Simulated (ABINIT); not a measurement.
A run of ABINIT 10.8.3 (patched build) is set up as follows.

run.abi

```
pp_dirpath "./"
pseudos "Te.GGA_PBE-JTH.xml, Ge.GGA_PBE-JTH.xml, Ga.GGA_PBE-JTH.xml"

acell 12.2329608704 12.2329608704 12.2329608704 Angstrom
rprim
     0.1664423330     0.0960955257     0.9813575290
    -0.1664423330     0.0960955257     0.9813575290
     0.0000000000    -0.1921910515     0.9813575290
ntypat 3
znucl 52 32 31
natom 6
typat 1 1 2 2 3 3
xcart
     0.0000000000     0.0000000000    60.3242162641
     0.0000000000     0.0000000000     7.7337499796
     0.0000000000     0.0000000000    46.1271802228
     0.0000000000     0.0000000000    21.9307860210
     0.0000000000     0.0000000000    50.7308864856
     0.0000000000     0.0000000000    17.3270797582

ecut 22.0
pawecutdg 44.0
pawxcdev 0

kptopt 1
ngkpt 8 8 8
nshiftk 1
shiftk 0.0 0.0 0.0

ixc 11

nband 40
occopt 3
tsmear 0.00183747

nstep 100
tolvrs 1.0e-9

iomode 3
prtwf 0
prtden 0
prteig 0
prtebands 0
```

Potentials or basis: JTH PAW PBE v2.0.

Command:

```sh
$ mpirun --bind-to none -np 4 abinit run.abi > log 2>&1
```

(1) Estimate the pressure.

(2) Estimate the largest force.

(3) What does it give for the band gap on the k mesh?

## Answers

(1) 1.7 GPa.

(2) 0.242 eV/Å.

(3) 0.27 eV, direct.

Caveat: spin-orbit coupling is left out, which moves the levels of the heavy elements.

A run of the PBE single point behind this (6 atoms in its input) took 20 min of wall time on 4 MPI ranks of Arm Neoverse V1. The host was shared, so the time is rough.
